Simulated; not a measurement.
Two inputs for LiTaWO₆

Cell: a Materials Project structure (computed, not necessarily an observed phase).

```cif
data_LiTaWO6
_symmetry_space_group_name_H-M 'Imma'
_symmetry_Int_Tables_number 74
_cell_length_a 7.3409
_cell_length_b 7.4192
_cell_length_c 10.4213
_cell_angle_alpha 90.000
_cell_angle_beta 90.000
_cell_angle_gamma 90.000
loop_
_atom_site_label
_atom_site_type_symbol
_atom_site_symmetry_multiplicity
_atom_site_Wyckoff_symbol
_atom_site_fract_x
_atom_site_fract_y
_atom_site_fract_z
Li Li 4 b 0.0000 0.0000 0.5000
Ta Ta 4 c 0.2500 0.2500 0.2500
W W 4 a 0.0000 0.5000 0.0000
O7 O 16 j 0.1880 0.0614 0.1219
O11 O 4 e 0.5000 0.7500 0.4433
O12 O 4 e 0.0000 0.2500 0.3243
```

One atom of each set is listed; the run and its k-mesh use a cell of 18 atoms with edges of 7.37, 7.37, 7.37 Å.

Reference run. Computed with an electronic-structure code: DFT, PBE, plane waves and PAW, scalar-relativistic, 420 eV cutoff, Γ-centred 5×5×5 k-points, Fermi–Dirac smearing 0.02 eV.

**Question.** The input is changed as follows: `kpoints.mp_grid.grid`: [5, 5, 5] → [2, 2, 2]; `scf.eigensolver.kind`: not typed → davidson; `scf.lower_state_search`: not typed → standard. What happens to V_zz (10²¹ V/m²) and η?

**Answer.** 

```csv
site,V_zz reference,η reference,V_zz changed,η changed
Li,0.20,0.18,0.20,0.18
Ta,-8.13,0.22,-8.27,0.28
W,10.59,0.25,10.45,0.24
O7,1.64,0.29,1.43,0.34
O11,3.49,0.04,3.20,0.05
O12,-0.70,0.31,-0.62,0.77
```

The largest change of V_zz is on O11, from 3.49 to 3.20. In per cent, |V_zz| changes by +2 on Ta, -1 on W, -13 to -8 on O (all sites that start above 0.5). Where |V_zz| stays above 0.1, η moves most on O12, from 0.31 to 0.77. SCF iterations: 9 and 9. In the changed run the k-mesh is coarser than the standard one, so its values aren't converged ones.

On the reference run: The largest force is 0.5 eV/Å, so the atoms aren't at the calculated equilibrium and relaxing them would move these values. Without spin–orbit coupling the gradients at and beside Ta and W can be off by some per cent, at some sites by more. With these PAW files V_zz is typically within 2 to 3 % of all-electron values, but misses above 10 % occur on Li, Ta.

Of two timed runs behind this (inputs of 18 atoms), the shorter took 16 s of wall time and the longer 60 s, on one thread of Arm Neoverse V2. Launch command: `dft run input.yaml --threads 1 --pin off --max-ram 2560MiB --backend cpu --events-out ev --progress --plain --runs-dir out`. The hosts were shared, so the times are rough. The program was a development build.
